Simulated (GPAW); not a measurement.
Here is a GPAW 26.7.0 calculation.

The input run.py:

```python
from ase import Atoms
from ase.dft.bandgap import bandgap
from ase.io import write
from ase.units import GPa
from gpaw import GPAW, PW

atoms = Atoms(['Se', 'Se', 'Ga', 'Ga'],
              cell=[[1.8870902652, 1.0895120726, 8.7046986292],
                    [-1.8870902652, 1.0895120726, 8.7046986292],
                    [0.0, -2.1790241452, 8.7046986292]],
              scaled_positions=[[0.57597467, 0.57597467, 0.57597467],
                                [0.75767237, 0.75767237, 0.75767237],
                                [0.95353952, 0.95353952, 0.95353952],
                                [0.04681344, 0.04681344, 0.04681344]],
              pbc=True)

calc = GPAW(mode=PW(450),
            xc='LDA',
            kpts={'size': (7, 7, 7), 'gamma': True},
            occupations={'name': 'fermi-dirac', 'width': 0.05},
            nbands=20,
            maxiter=120,
            txt='gpaw.txt')
atoms.calc = calc
energy = atoms.get_potential_energy()
forces = atoms.get_forces()
stress = atoms.get_stress()
calc.write('gs.gpw')
write('result.traj', atoms)
print(f'Energy: {energy:.6f} eV')
print('Forces (eV/A):')
print(forces.round(4))
print('Stress (GPa):', (stress / GPa).round(3))
print('Fermi level:', round(calc.get_fermi_level(), 4), 'eV')
print(f'Gap: {bandgap(calc)[0]:.4f} eV, direct: {bandgap(calc, direct=True)[0]:.4f} eV')
```

Potentials or basis: the program's PAW data sets (release 1.2.1) made for this functional, pw.

Launch:

```bash
$ OMP_NUM_THREADS=1 python run.py
```

(1) Estimate the band gap on the k mesh.

(2) What does it give for the largest force?

## Answers

(1) 1.23 eV, indirect (least direct gap 1.25 eV).

(2) 0.062 eV/Å.

Caveat: the cutoff is short for stress and forces, so pressures can be off by a GPa or more; an odd mesh through Γ misses points on the zone boundary, where band edges often lie; the program warned that so skewed a cell can give wrong results.

Cost: a run of the LDA single point behind this (4 atoms in its input) needed 4.8 min of wall time on one thread of Intel Xeon at 2.5 GHz (Skylake/Cascade Lake). The host was shared, so the time is rough.
